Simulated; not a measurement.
This is a relaxation of cell and atoms with the program on Zn3CdS4 (P-43m) from a database structure; the level of theory is PBEsol. The input holds the cell as the database lists it.

```yaml
crystal:
  lattice:
    - [5.51101202, 0.0, 0.0]
    - [0.0, 5.51101202, 0.0]
    - [0.0, 0.0, 5.51101202]
  atoms:
    - { symbol: Zn, position: [0.0, 0.5, 0.5] }
    - { symbol: Zn, position: [0.5, 0.0, 0.5] }
    - { symbol: Zn, position: [0.5, 0.5, 0.0] }
    - { symbol: Cd, position: [0.0, 0.0, 0.0] }
    - { symbol: S, position: [0.26268019, 0.26268019, 0.26268019] }
    - { symbol: S, position: [0.73731981, 0.73731981, 0.26268019] }
    - { symbol: S, position: [0.26268019, 0.73731981, 0.73731981] }
    - { symbol: S, position: [0.73731981, 0.26268019, 0.73731981] }
kpoints:
  mp_grid: { grid: [4, 4, 4] }
hamiltonian:
  xc: pbesol
scf:
  occupations: { method: fermi_dirac, width: 0.03 }
relax:
  f_tol: 0.01
  cell: {}
  max_steps: 120
output:
  write_density: true
  write_potential: true
  elf: true
  volumetric_format: npy
```

The trajectory has 4 recorded frames, each with positions in Å and forces in eV/Å. The last, and any step after a large change of cell, is solved on a basis re-selected at its cell; pressure is positive in compression.

Step 1: energy 0.0 meV/atom from step 1, largest force component 0.029 eV/Å, pressure -1.49 GPa
```xyz
8
Lattice="5.5110 0.0000 0.0000 0.0000 5.5110 0.0000 0.0000 0.0000 5.5110" Properties=species:S:1:pos:R:3:forces:R:3 pbc="T T T"
Zn    0.0000    2.7555    2.7555    0.0000    0.0000    0.0000
Zn    2.7555    0.0000    2.7555    0.0000    0.0000    0.0000
Zn    2.7555    2.7555    0.0000    0.0000    0.0000    0.0000
Cd    0.0000    0.0000    0.0000    0.0000    0.0000    0.0000
S     1.4476    1.4476    1.4476   -0.0292   -0.0292   -0.0292
S     4.0634    4.0634    1.4476    0.0292    0.0292   -0.0292
S     1.4476    4.0634    4.0634   -0.0292    0.0292    0.0292
S     4.0634    1.4476    4.0634    0.0292   -0.0292    0.0292
```

**Question.** How does the relaxation go on, and where does it end?

**Answer.**
Step 2: energy -2.0 meV/atom from step 1, largest force component 0.031 eV/Å, pressure -0.40 GPa
```xyz
8
Lattice="5.4830 0.0000 0.0000 0.0000 5.4830 0.0000 0.0000 0.0000 5.4830" Properties=species:S:1:pos:R:3:forces:R:3 pbc="T T T"
Zn    0.0000    2.7415    2.7415    0.0000    0.0000    0.0000
Zn    2.7415    0.0000    2.7415    0.0000    0.0000    0.0000
Zn    2.7415    2.7415    0.0000    0.0000    0.0000    0.0000
Cd    0.0000    0.0000    0.0000    0.0000    0.0000    0.0000
S     1.4356    1.4356    1.4356    0.0312    0.0312    0.0312
S     4.0474    4.0474    1.4356   -0.0312   -0.0312    0.0312
S     1.4356    4.0474    4.0474    0.0312   -0.0312   -0.0312
S     4.0474    1.4356    4.0474   -0.0312    0.0312   -0.0312
```

Step 3: energy -2.2 meV/atom from step 1, largest force component 0.004 eV/Å, pressure +0.03 GPa
```xyz
8
Lattice="5.4720 0.0000 0.0000 0.0000 5.4720 0.0000 0.0000 0.0000 5.4720" Properties=species:S:1:pos:R:3:forces:R:3 pbc="T T T"
Zn    0.0000    2.7360    2.7360    0.0000    0.0000    0.0000
Zn    2.7360    0.0000    2.7360    0.0000    0.0000    0.0000
Zn    2.7360    2.7360    0.0000    0.0000    0.0000    0.0000
Cd    0.0000    0.0000    0.0000    0.0000    0.0000    0.0000
S     1.4359    1.4359    1.4359   -0.0036   -0.0036   -0.0036
S     4.0361    4.0361    1.4359    0.0036    0.0036   -0.0036
S     1.4359    4.0361    4.0361   -0.0036    0.0036    0.0036
S     4.0361    1.4359    4.0361    0.0036   -0.0036    0.0036
```

Step 4: energy -2.1 meV/atom from step 1, largest force component 0.004 eV/Å, pressure +0.02 GPa
```xyz
8
Lattice="5.4720 0.0000 0.0000 0.0000 5.4720 0.0000 0.0000 0.0000 5.4720" Properties=species:S:1:pos:R:3:forces:R:3 pbc="T T T"
Zn    0.0000    2.7360    2.7360    0.0000    0.0000    0.0000
Zn    2.7360    0.0000    2.7360    0.0000    0.0000    0.0000
Zn    2.7360    2.7360    0.0000    0.0000    0.0000    0.0000
Cd    0.0000    0.0000    0.0000    0.0000    0.0000    0.0000
S     1.4359    1.4359    1.4359   -0.0036   -0.0036   -0.0036
S     4.0361    4.0361    1.4359    0.0036    0.0036   -0.0036
S     1.4359    4.0361    4.0361   -0.0036    0.0036    0.0036
S     4.0361    1.4359    4.0361    0.0036   -0.0036    0.0036
```

The walk took 3 steps and changed the volume by -2.1 %. The last SCF, on a fresh basis, lies 2.1 meV an atom below the first. Final cell: it is cubic, P-43m (No. 215); a = 5.472 Å in the conventional setting, 20.48 Å³ an atom. Around Zn lie 4 S at 2.33 Å; around Cd lie 4 S at 2.49 Å; around S lie 3 Zn at 2.33 Å and 1 Cd at 2.49 Å.

Command: `dft run input.yaml --threads 4 --pin off --max-ram 4608MiB --backend cpu --events-out ev --progress --plain --runs-dir out`. It took 8.7 s on 4 threads of Arm Neoverse V1, on a shared host; peak host memory 0.52 GiB.

No spin polarisation and no zero-point or thermal motion.
